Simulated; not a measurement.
**Single run: SeBr**

Run with:

```bash
dft run input.yaml --threads 1 --pin off --max-ram 2560MiB --backend cpu --events-out ev --progress --plain --runs-dir out
```

The input file (plane waves):

```yaml
crystal:
  lattice:
    - [-14.142877, 0.0, 0.0]
    - [0.0, -3.389707, 2.668439]
    - [0.0, 3.389707, 2.668439]
  atoms:
    - { symbol: Br, position: [0.83361, 0.9389, 0.0611] }
    - { symbol: Br, position: [0.16639, 0.0611, 0.9389] }
    - { symbol: Br, position: [0.66639, 0.4389, 0.5611] }
    - { symbol: Br, position: [0.33361, 0.5611, 0.4389] }
    - { symbol: Se, position: [0.94816, 0.1849, 0.4403] }
    - { symbol: Se, position: [0.05184, 0.4403, 0.1849] }
    - { symbol: Se, position: [0.55184, 0.6849, 0.9403] }
    - { symbol: Se, position: [0.44816, 0.9403, 0.6849] }
  symmetry: { tolerance: 0.0003 }
kpoints:
  mp_grid: { grid: [2, 4, 4], shift: [0, 0, 0] }
magnetization:
  spin_polarized: false
scf:
  occupations: { method: fermi_dirac, width: 2.0 }
  max_iter: 60
hamiltonian:
  pseudopotentials: { kind: paw }
  xc: pbe
basis:
  ecutwfc: 420
output:
  forces: true
  stress: true
  eigenvalues: true
```

Origin of the cell: a database entry, scaled a little.

Output (shortened):

```
SCF iter   1: F=—  HF=-33034.690084 eV  Δρ=2.65e-2  dr2=2.96e0
SCF iter   2: F=—  HF=-33034.097412 eV  Δρ=5.51e-3  dr2=7.85e-2
SCF iter   3: F=—  HF=-33034.084778 eV  Δρ=2.17e-3  dr2=2.10e-2
SCF iter   4: F=—  HF=-33034.076735 eV  Δρ=6.92e-4  dr2=1.10e-3
SCF iter   5: F=—  HF=-33034.076423 eV  Δρ=1.75e-4  dr2=7.28e-5
SCF iter   6: F=—  HF=-33034.076372 eV  Δρ=3.73e-5  dr2=5.26e-6
SCF iter   7: F=—  HF=-33034.076371 eV  Δρ=5.00e-6  dr2=1.15e-7
SCF iter   8: F=-33034.076371 eV  HF=-33034.076371 eV  Δρ=1.61e-6  dr2=8.73e-9
SCF 1 converged in 8 iterations: F = -33034.076371 eV  dr2 = 8.73e-9
SCF converged after 8 iterations
Free energy (F): -33034.076371 eV
Harris-Foulkes:  -33034.076371 eV  (|F-HF|=4.57e-9)
Internal energy: -32980.989123 eV  (E = F + TS)
E sigma→0 (E₀):  -33007.532747 eV
Entropy (-TS):   -53.087248 eV (-6635.906 meV/atom)
[… 20 lines left out …]
  atom   4  Br     2.481833     0.593416    -2.533832
  atom   5  Se     0.143884     3.453870     2.533848
  atom   6  Se    -0.143884    -3.453870     2.533848
  atom   7  Se    -0.143884     3.453870     2.533848
  atom   8  Se     0.143884    -3.453870     2.533848
  max |Σ_I F_I| component: 6.56e-5 eV/Å
--- Stress (GPa, compression-positive) ---
       18.831463       0.000000       0.000000
        0.000000      11.214047       0.000000
        0.000000       0.000000      14.886765
  P = ⅓ Tr σ = 14.9774 GPa (149.774 kbar)
```

**Question.** What is wrong with this input?

**Answer.** It holds a smearing of electronvolts: `scf.occupations` typed as { method: fermi_dirac, width: 2.0 }. The calculation finished and met its thresholds. Its numbers aren't properties of the system.

It ran for 58 s on 1 thread of Arm Neoverse V1 (shared host), peak memory 0.81 GiB, from the program's own first density.
